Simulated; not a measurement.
## Li$_{2}$O: where the heat goes in a short trajectory

Level of theory: DFT PBE, scalar-relativistic, plane waves, PAW. Settings: plane waves to 420 eV, k-mesh 2×2×2 (shifted by 0.5, 0.5, 0.5 steps), Fermi–Dirac smearing 0.039 eV. The mesh is coarse. No spin polarisation.

18 atoms start on the lattice sites below (V = 149.3 Å³, 1.01 times the source cell's; static pressure -0.42 GPa, largest force component 0.00 eV/Å) with velocities drawn for 450 K; Nosé–Hoover thermostat aiming at the same temperature, fixed cell, 110 steps of 3 fs.

```
CELL_PARAMETERS angstrom
2.31717 -4.63435 -2.31717
4.63435 -2.31717 2.31717
-2.31717 -4.63435 2.31717
ATOMIC_POSITIONS crystal
Li 0.54167 0.66667 0.37500
Li 0.37500 0.00000 0.87500
Li 0.20833 0.33333 0.37500
Li 0.04167 0.66667 0.87500
Li 0.87500 0.00000 0.37500
Li 0.70833 0.33333 0.87500
Li 0.95833 0.33333 0.12500
Li 0.79167 0.66667 0.62500
Li 0.62500 0.00000 0.12500
Li 0.45833 0.33333 0.62500
Li 0.29167 0.66667 0.12500
Li 0.12500 0.00000 0.62500
O 0.83333 0.33333 0.50000
O 0.66667 0.66667 0.00000
O 0.50000 0.00000 0.50000
O 0.33333 0.33333 0.00000
O 0.16667 0.66667 0.50000
O 0.00000 0.00000 0.00000
```

| t (fs) | T (K) | kinetic energy (meV/atom) | potential energy over the first frame (meV/atom) | P with the kinetic part (GPa) |
| --- | --- | --- | --- | --- |
| 0.0 | 450 | 54.9 | 0.0 | 0.33 |
| 21.0 | 113 | 13.8 | 41.8 | 2.02 |
| 42.0 | 214 | 26.2 | 31.2 | 1.60 |
| 63.0 | 275 | 33.5 | 27.3 | 1.29 |
| 84.0 | 268 | 32.8 | 32.9 | 1.74 |
| 105.0 | 232 | 28.3 | 40.7 | 2.02 |
| 126.0 | 349 | 42.6 | 30.6 | 1.58 |
| 147.0 | 344 | 42.0 | 34.2 | 1.69 |
| 168.0 | 240 | 29.3 | 50.3 | 2.44 |
| 189.0 | 351 | 42.8 | 39.7 | 1.90 |
| 210.0 | 312 | 38.1 | 48.3 | 2.15 |
| 231.0 | 440 | 53.7 | 36.7 | 1.77 |
| 252.0 | 382 | 46.6 | 48.3 | 2.62 |
| 273.0 | 361 | 44.1 | 54.8 | 2.93 |
| 294.0 | 420 | 51.3 | 52.8 | 2.50 |
| 315.0 | 529 | 64.6 | 43.7 | 2.61 |

T counts 3N − 3 degrees of freedom. Means over every step of the second half, not only the rows shown: T = 381 K, kinetic energy 46.5 meV/atom, potential energy 47.8 meV/atom, P = 2.42 GPa.

Q: Does the potential energy follow equipartition for harmonic vibrations?

A: In a harmonic crystal each vibration holds as much potential as kinetic energy on average, here 46.5 meV/atom. The run has 47.8, a ratio of 1.03. That is near one, as for a crystal vibrating about its sites. The time step adds a little: a Verlet scheme lowers a mode's mean kinetic energy against its potential energy by the factor 1 − (ωΔt)²/4. So short a run gives a rough mean. T is still well under the temperature that the thermostat aims for.

Q: Split the rise of pressure into the kinetic part and the rest. Can a thermal Grüneisen parameter be estimated?

A: The program counts the kinetic part as N k_B T/V = 0.63 GPa. The pressure lies 2.84 GPa over the static one in all, so the forces add 2.20 GPa. For a harmonic mode with ω ∝ V^(−γ) and an amplitude that scales with the cell, the forces add (2γ − 2/3)U/V, which needs no equipartition; when U equals the kinetic energy K, this and the kinetic part 2K/(3V) sum to the Mie–Grüneisen γE_th/V. With U = N × 47.8 meV, γ = 1/3 + V ΔP_forces/(2U) = 1.53, for harmonic vibrations a mean over the modes weighted by their potential energy, for uniform scaling of the cell (in a layered or otherwise anisotropic crystal this differs from γ under hydrostatic pressure). Most solids fall between 1 and 3, and tetrahedral, framework and layered ones often lower; anharmonic motion and pressure swings in a cell of 18 atoms make this value uncertain by tenths or more. The mean pressure differs by 0.6 GPa between the two halves of this window, worth 0.3 in γ, so slow motion isn't averaged out and the value is a rough guess.

Wall-clock times with 18 atoms in the input: PBE single point, 1 s; PBE dynamics run, 94 s. They ran on 4 threads (processor not recorded). Launch command: `dft run input.yaml --threads 4 --pin off --max-ram 5120MiB --backend cpu --events-out ev --progress --plain --runs-dir out`. The times give a sense of scale, and aren't a controlled comparison. The program was a development build.
